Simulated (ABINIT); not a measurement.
# MnBr2 (P-3m1) in ABINIT: band structure with r2SCAN

Aim: the band structure of MnBr2 with r2SCAN.

Everything below comes from runs of ABINIT 10.8.3 (patched build). Logs are shortened: lines on timing, memory, paths and dates and some standing lists are left out, and cuts for length are marked. The log counts tension as positive stress, the text compression.

## Step 1: Starting point

The structure is trigonal, space group P-3m1 (No. 164). The conventional cell has a = 3.820 Å, b = 3.820 Å, c = 6.190 Å, α = 90.00°, β = 90.00°, γ = 120.00°. Br (site symmetry 3m) has 3 Mn at 2.69 Å as nearest neighbours. Mn (site symmetry -3m) has 6 Br at 2.69 Å as nearest neighbours.

## Step 2: Band structure, r2SCAN, collinear spin, ferromagnetic start

Contents of run.abi:

```
ndtset 2

pp_dirpath "./"
pseudos "Br.GGA_PBE-JTH.xml, Mn.GGA_PBE-JTH.xml"

acell 3*1.0 Angstrom
rprim
     3.8200000000     0.0000000000     0.0000000000
    -1.9100000000     3.3082170425     0.0000000000
     0.0000000000     0.0000000000     6.1900000000
ntypat 2
znucl 35 25
natom 3
typat 1 1 2
xred
     0.6666666667     0.3333333333     0.7500000000
     0.3333333333     0.6666666667     0.2500000000
     0.0000000000     0.0000000000     0.0000000000

ecut 31.0
pawecutdg 53.0

ixc -497498
usekden 1
pawxcdev 0

occopt 3
tsmear 0.05 eV

nsppol 2
spinat
     0.0000000000     0.0000000000     0.0000000000
     0.0000000000     0.0000000000     0.0000000000
     0.0000000000     0.0000000000     4.0000000000

nstep 100

iomode 3
prtwf 0
prteig 0
prtebands 0
enunit 1
prtden1 1
prtkden1 1

kptopt1 1
ngkpt1 5 5 3
nshiftk1 1
shiftk1 0.0 0.0 0.0
nband1 20
tolvrs1 1.0e-7

iscf2 -2
getden2 1
getkden2 1
nband2 26
nbdbuf2 4
tolwfr2 1.0e-11
kptopt2 -7
ndivsm2 8
prteig2 1
prtvol2 -3
kptbounds2
     0.0000000000     0.0000000000     0.0000000000
     0.5000000000     0.0000000000     0.0000000000
     0.3333333333     0.3333333333     0.0000000000
     0.0000000000     0.0000000000     0.0000000000
     0.0000000000     0.0000000000     0.5000000000
     0.5000000000     0.0000000000     0.5000000000
     0.3333333333     0.3333333333     0.5000000000
     0.0000000000     0.0000000000     0.5000000000
```

Potentials or basis: JTH PAW PBE v2.0.

Command:

```bash
$ mpirun --bind-to none -np 4 abinit run.abi > log 2>&1
```

run.abo:

```text
.Version 10.8.3 of ABINIT
 DATASET    1 : space group P-3 m 1 (#164); Bravais hP (primitive hexag.)
================================================================================
 Values of the parameters that define the memory need for DATASET  1.
     intxc =       0    ionmov =       0      iscf =      17    lmnmax =      18
     lnmax =       6     mgfft =      60  mpssoang =       3    mqgrid =    3834
     natom =       3  nloc_mem =       2    nspden =       2   nspinor =       1
    nsppol =       2      nsym =      12    n1xccc =       1    ntypat =       2
    occopt =       3   xclevel =       2
       mpw =        4377          nfft =       96000          nkpt =          12
Pmy_natom=         1
 PAW method is used; the additional fine FFT grid is defined by:
   mgfftf=        80    nfftf =    184320
================================================================================
================================================================================

 DATASET    2 : space group P-3 m 1 (#164); Bravais hP (primitive hexag.)
================================================================================
 Values of the parameters that define the memory need for DATASET  2.
     intxc =       0    ionmov =       0      iscf =      -2    lmnmax =      18
     lnmax =       6     mgfft =      60  mpssoang =       3    mqgrid =    3834
     natom =       3  nloc_mem =       2    nspden =       2   nspinor =       1
    nsppol =       2      nsym =      12    n1xccc =       1    ntypat =       2
    occopt =       3   xclevel =       2
       mpw =        4395          nfft =       96000          nkpt =          91
Pmy_natom=         1
 PAW method is used; the additional fine FFT grid is defined by:
   mgfftf=        80    nfftf =    184320
================================================================================
================================================================================

--------------------------------------------------------------------------------
------------- Echo of variables that govern the present computation ------------
--------------------------------------------------------------------------------
 -outvars: echo values of preprocessed input variables --------
            acell      1.8897261259E+00  1.8897261259E+00  1.8897261259E+00 Bohr
              amu      7.99040000E+01  5.49380500E+01
             ecut      3.10000000E+01 Hartree
           enunit           1
           getden1          0
           getden2          1
          getkden1          0
          getkden2          1
             iscf1         17
             iscf2         -2
              ixc     -497498
           jdtset        1    2
           kptopt1          1
           kptopt2         -7
         kptrlatt        5    0    0      0    5    0      0    0    3
          kptrlen1     3.50922142E+01
          kptrlen2     3.00000000E+01
            natom           3
            nband1         20
            nband2         26
           nbdbuf1          0
           nbdbuf2          4
           ndtset           2
           ndivsm1          0
           ndivsm2          8
            ngfft          40      40      60
          ngfftdg          48      48      80
             nkpt1         12
             nkpt2         91
           nspden           2
           nsppol           2
            nstep         100
             nsym          12
           ntypat           2
           occopt           3
        pawecutdg      5.30000000E+01 Hartree
         pawxcdev           0
        prtebands           0
           prteig1          0
           prteig2          1
          prtkden           1
           prtvol1          0
[... 2183 lines left out ...]
- [  0.0000E+00,   0.0000E+00,   0.0000E+00, Mn]
cartesian_forces: null
force_length_stats: {min: null, max: null, mean: null, }
...

 Integrated electronic and magnetization densities in atomic spheres:
 ------------------------------------------------------------------------------------------------------------
 Radius=ratsph(iatom), smearing ratsm=  0.0000. Diff(up-dn)=approximate z local magnetic moment.
    Atom    Radius    up_density   dn_density  Total(up+dn)  Diff(up-dn)
    1 Br   2.20919     2.529485     2.442376      4.971861     0.087110
    2 Br   2.20919     2.529485     2.442376      4.971861     0.087110
    3 Mn   2.11192     8.669152     4.261451     12.930603     4.407701
 ------------------------------------------------------------------------------------------------------------
  Sum:                13.728123     9.146202     22.874325     4.581921
 Total magnetization (from the atomic spheres):                4.581921
 Total magnetization (exact up - dn):                          4.999997

================================================================================

 ----iterations are completed or convergence reached----

 Mean square residual over all n,k,spin=   43.639E-13; max=  99.928E-13
 reduced coordinates (array xred) for    3 atoms
       0.666666666667      0.333333333333      0.750000000000
       0.333333333333      0.666666666667      0.250000000000
       0.000000000000      0.000000000000      0.000000000000

 cartesian coordinates (angstrom) at end:
    1      1.91000000000000     1.10273901416667     4.64250000000000
    2     -0.00000000000000     2.20547802833333     1.54750000000000
    3      0.00000000000000     0.00000000000000     0.00000000000000
 length scales=  1.889726125908  1.889726125908  1.889726125908 bohr
              =  1.000000000000  1.000000000000  1.000000000000 angstroms
 Eigenvalues (   eV  ) for nkpt=  91  k points, SPIN UP:
 kpt#   1, nband= 26, wtk=  1.00000, kpt=  0.0000  0.0000  0.0000 (reduced coord)
 -84.25378  -51.74824  -51.74824  -51.74482  -15.27339  -14.55833   -4.79257   -3.45054
  -3.45054   -2.26798   -2.26798   -1.94373   -1.01073   -1.01073   -0.87327    0.16084
   0.16084    3.87304    5.72448    8.91014    8.91014   11.01228   11.50218   11.77157
  11.77157   13.08639
 kpt#   2, nband= 26, wtk=  1.00000, kpt=  0.0333  0.0000  0.0000 (reduced coord)
 -84.25378  -51.74826  -51.74824  -51.74480  -15.26749  -14.55629   -4.78175   -3.45680
  -3.44797   -2.27720   -2.27466   -1.95231   -1.04974   -1.01552   -0.88088    0.14262
   0.15863    3.92797    5.77956    8.83332    8.93300   11.04680   11.44597   11.63365
  11.78551   12.85407
 kpt#   3, nband= 26, wtk=  1.00000, kpt=  0.0667  0.0000  0.0000 (reduced coord)
 -84.25378  -51.74841  -51.74828  -51.74478  -15.24994  -14.55030   -4.74952   -3.47494
  -3.44045   -2.30932   -2.29389   -1.97828   -1.15306   -1.03057   -0.90648    0.09338
   0.15274    4.08440    5.93722    8.63099    8.99832   11.03991   11.32475   11.36337
  11.81804   12.48017
 kpt#   4, nband= 26, wtk=  1.00000, kpt=  0.1000  0.0000  0.0000 (reduced coord)
 -84.25377  -51.74860  -51.74832  -51.74477  -15.22122  -14.54068   -4.69654   -3.50306
[... 423 lines left out ...]
 kpt#  89, nband= 26, wtk=  1.00000, kpt=  0.0392  0.0392  0.5000 (reduced coord)
 -84.25378  -51.74838  -51.74829  -51.74479  -15.05139  -14.78746   -4.00696   -3.51585
  -3.41797   -2.31176   -2.30858   -2.29466   -1.87536   -1.13660   -1.10417    0.13724
   0.26109    5.38687    5.99535    8.53741    8.79581    9.78323   10.14663   11.04071
  11.06988   14.13732
 kpt#  90, nband= 26, wtk=  1.00000, kpt=  0.0196  0.0196  0.5000 (reduced coord)
 -84.25378  -51.74829  -51.74828  -51.74482  -15.06755  -14.79718   -4.02346   -3.45121
  -3.42449   -2.37589   -2.27991   -2.27822   -1.78589   -1.13956   -1.12902    0.25530
   0.28848    5.31999    5.82911    8.65298    8.72518   10.00059   10.12798   10.99822
  11.00622   14.29362
 kpt#  91, nband= 26, wtk=  1.00000, kpt=  0.0000  0.0000  0.5000 (reduced coord)
 -84.25378  -51.74826  -51.74826  -51.74483  -15.07299  -14.80046   -4.02922   -3.42681
  -3.42681   -2.40546   -2.26975   -2.26975   -1.74941   -1.14095   -1.14095    0.29772
   0.29772    5.29531    5.77043    8.69939    8.69939   10.09672   10.11654   10.97415
  10.97415   14.29918
 Eigenvalues (   eV  ) for nkpt=  91  k points, SPIN DOWN:
 kpt#   1, nband= 26, wtk=  1.00000, kpt=  0.0000  0.0000  0.0000 (reduced coord)
 -77.86050  -45.40554  -45.40554  -45.39562  -15.12595  -14.41886   -4.30377   -1.82340
  -1.82340   -0.87293   -0.87293   -0.73636    3.27832    3.27832    3.39053    4.15018
   4.15018    4.88391    6.29985    9.82120    9.82120   11.95773   12.29481   12.67593
  12.67593   13.79254
 kpt#   2, nband= 26, wtk=  1.00000, kpt=  0.0333  0.0000  0.0000 (reduced coord)
 -77.86050  -45.40558  -45.40555  -45.39558  -15.12013  -14.41667   -4.29365   -1.84895
  -1.82645   -0.92499   -0.88440   -0.74176    3.27759    3.28859    3.39748    4.14347
   4.14921    4.93476    6.36175    9.76343    9.84969   11.98296   12.18842   12.53436
  12.68849   13.53927
 kpt#   3, nband= 26, wtk=  1.00000, kpt=  0.0667  0.0000  0.0000 (reduced coord)
 -77.86049  -45.40580  -45.40560  -45.39555  -15.10281  -14.41022   -4.26348   -1.92292
  -1.83543   -1.07252   -0.91792   -0.75932    3.26966    3.31821    3.42038    4.12741
   4.14692    5.08454    6.53682    9.60604    9.93202   11.87498   12.06707   12.21616
  12.71119   13.18624
 kpt#   4, nband= 26, wtk=  1.00000, kpt=  0.1000  0.0000  0.0000 (reduced coord)
 -77.86048  -45.40612  -45.40567  -45.39551  -15.07445  -14.39986   -4.21389   -2.03859
[... 424 lines left out ...]
 -77.86049  -45.40578  -45.40561  -45.39556  -14.90320  -14.64741   -3.32156   -2.38327
  -1.74599   -1.69558   -1.14592   -1.04851    3.26816    3.29605    3.45076    4.17153
   4.25214    6.63755    6.70070    9.41740    9.72281   10.14456   10.94370   11.66181
  11.82587   14.85318
 kpt#  90, nband= 26, wtk=  1.00000, kpt=  0.0196  0.0196  0.5000 (reduced coord)
 -77.86050  -45.40561  -45.40558  -45.39560  -14.91907  -14.65755   -3.32511   -2.30106
  -1.73663   -1.72225   -1.04018   -1.01407    3.26599    3.27552    3.40871    4.24193
   4.26546    6.44982    6.62496    9.56315    9.65079   10.23479   10.92307   11.73000
  11.77048   14.86589
 kpt#  91, nband= 26, wtk=  1.00000, kpt=  0.0000  0.0000  0.5000 (reduced coord)
 -77.86050  -45.40556  -45.40556  -45.39562  -14.92442  -14.66097   -3.32665   -2.27081
  -1.73360   -1.73360   -1.00252   -1.00252    3.26548    3.26548    3.39595    4.26996
   4.26996    6.38161    6.59823    9.62159    9.62159   10.27352   10.90826   11.75259
  11.75259   14.76439

== END DATASET(S) ==============================================================
================================================================================

 -outvars: echo values of variables after computation  --------
            acell      1.8897261259E+00  1.8897261259E+00  1.8897261259E+00 Bohr
           etotal1    -1.0650850253E+02
            fcart1    -9.9468515754E-29 -7.4656626649E-28  4.4942460231E-03
                      -9.9468515754E-29 -5.7428174346E-29 -4.4942460231E-03
                       1.9893703151E-28  8.0399444084E-28 -0.0000000000E+00
            rprim      3.8200000000E+00  0.0000000000E+00  0.0000000000E+00
                      -1.9100000000E+00  3.3082170425E+00  0.0000000000E+00
                       0.0000000000E+00  0.0000000000E+00  6.1900000000E+00
           strten1    -2.6295489609E-05 -2.6295489854E-05 -6.1379882698E-06
                       0.0000000000E+00  0.0000000000E+00  0.0000000000E+00
           xangst      1.9100000000E+00  1.1027390142E+00  4.6425000000E+00
                      -3.8402005164E-16  2.2054780283E+00  1.5475000000E+00
                       0.0000000000E+00  0.0000000000E+00  0.0000000000E+00
             xred      6.6666666667E-01  3.3333333333E-01  7.5000000000E-01
                       3.3333333333E-01  6.6666666667E-01  2.5000000000E-01
                       0.0000000000E+00  0.0000000000E+00  0.0000000000E+00
 Calculation completed.
```

Run time: 6 min. Hardware: 4 MPI ranks of Intel Xeon 6975P-C (Granite Rapids), shared host; peak memory 1 GiB.

Results:

| Item | Value |
| --- | --- |
| Free energy | -2898.2440 eV |
| Pressure | 0.6 GPa |
| Largest force | 0.231 eV/Å |
| Band gap on the k mesh | 2.58 eV, indirect (least direct gap 2.66 eV) |
| Band gap along the path | 2.50 eV, indirect (least direct gap 2.60 eV) |
| Net moment | 5.00 μB per cell |
| Site moments | Br +0.09; Mn +4.41 μB |
| Valence electrons inside the program's atomic spheres | Br 4.97; Mn 12.93 |

Forces in eV/Å, atoms in the order of the input:
```
Br   0.000  0.000  0.231
Br   0.000  0.000 -0.231
Mn   0.000  0.000  0.000
```

Levels at the corners of the path, in eV from the valence-band top:
Spin up:
| point | band 15 | band 16 | band 17 | band 18 | band 19 | band 20 |
| --- | --- | --- | --- | --- | --- | --- |
| Γ | -1.17 | -0.14 | -0.14 | 3.58 | 5.43 | 8.61 |
| M | -2.13 | -0.44 | -0.10 | 4.78 | 6.11 | 7.25 |
| K | -1.91 | -0.86 | -0.86 | 4.85 | 8.22 | 8.22 |
| Γ | -1.17 | -0.14 | -0.14 | 3.58 | 5.43 | 8.61 |
| A | -1.44 | 0.00 | 0.00 | 5.00 | 5.47 | 8.40 |
| L | -2.16 | -0.36 | -0.30 | 4.44 | 5.73 | 7.60 |
| H | -2.09 | -0.27 | -0.27 | 5.74 | 6.88 | 6.88 |
| A | -1.44 | 0.00 | 0.00 | 5.00 | 5.47 | 8.40 |
Spin down:
| point | band 9 | band 10 | band 11 | band 12 | band 13 | band 14 | band 15 | band 16 |
| --- | --- | --- | --- | --- | --- | --- | --- | --- |
| Γ | -2.12 | -1.17 | -1.17 | -1.03 | 2.98 | 2.98 | 3.09 | 3.85 |
| M | -2.90 | -2.36 | -2.34 | -2.05 | 2.50 | 3.53 | 3.59 | 4.12 |
| K | -3.44 | -2.75 | -2.57 | -2.57 | 3.24 | 3.43 | 3.43 | 3.88 |
| Γ | -2.12 | -1.17 | -1.17 | -1.03 | 2.98 | 2.98 | 3.09 | 3.85 |
| A | -2.03 | -2.03 | -1.30 | -1.30 | 2.97 | 2.97 | 3.10 | 3.97 |
| L | -2.28 | -2.27 | -2.13 | -2.05 | 2.54 | 3.51 | 3.60 | 3.97 |
| H | -3.79 | -3.17 | -1.99 | -1.99 | 3.29 | 3.37 | 3.37 | 4.11 |
| A | -2.03 | -2.03 | -1.30 | -1.30 | 2.97 | 2.97 | 3.10 | 3.97 |

Caveat: totals of a meta-GGA on PAW files have another zero than those of a GGA; the PAW data sets were made with another functional, which shifts forces and pressure a little; the mesh misses the band edges, which the band path finds closer together; the cell's inner coordinates are idealised or old, which leaves forces on the atoms.
